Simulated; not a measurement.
# MnPt3 (Pm-3m)

All numbers below come from DFT PBE, scalar-relativistic, plane waves, PAW.

Plane waves to 420 eV, a k mesh through Γ of 12×12×12 on the computed 4-atom cell and Gaussian smearing (0.10 eV); collinear spin from starting moments 4.2 0.2 0.2 0.2 μB.

The structure is relaxed at this level of theory with its symmetry kept, and needn't be the ground state of this composition.

```xyz
4
Lattice="3.9266 0.0000 0.0000 0.0000 3.9266 0.0000 0.0000 0.0000 3.9266" Properties=species:S:1:pos:R:3 pbc="T T T"
Mn    0.0000    0.0000    0.0000
Pt    0.0000    1.9633    1.9633
Pt    1.9633    0.0000    1.9633
Pt    1.9633    1.9633    0.0000
```

Task: Formation energy from the elements' standard states (uncorrected)?

Result: -0.340 eV/atom.

Task: Kohn–Sham band gap?

Result: none (metal).

Task: Density of states at the Fermi level?

Result: 3.4 states/eV per cell.

Task: Orbital (Löwdin) character within 0.5 eV of the Fermi level?

Result: Pt 5d 72 %, Mn 3d 19 %.

Task: Bader charge by site (e)?

Result: Mn (1 in the cell) 1.01, Pt (3 in the cell) -0.34.

Task: Total moment?

Result: 4.23 μB per cell.

Task: Moment by site (μB)?

Result: Mn1 3.80, Pt2 0.15, Pt3 0.15, Pt4 0.15.

Spin-orbit coupling is left out, which matters for the bands of heavy elements.

Only this magnetic start was tried.

It was relaxed from a cell as deposited in COD. Löwdin shares on free-atom orbitals overweight diffuse shells.

Of two of the runs behind this (inputs of 4 atoms), the shorter needed 1.9 min of wall time and the longer 2.5 min, on one thread of AMD EPYC 7R43 (Zen 3). Among them: PBE cell relaxation, 2.5 min. Launch command: `dft run input.yaml --threads 1 --pin off --max-ram 2560MiB --backend cpu --events-out ev --progress --plain --runs-dir out`. The hosts were shared, so the times are rough. The program was a development build.
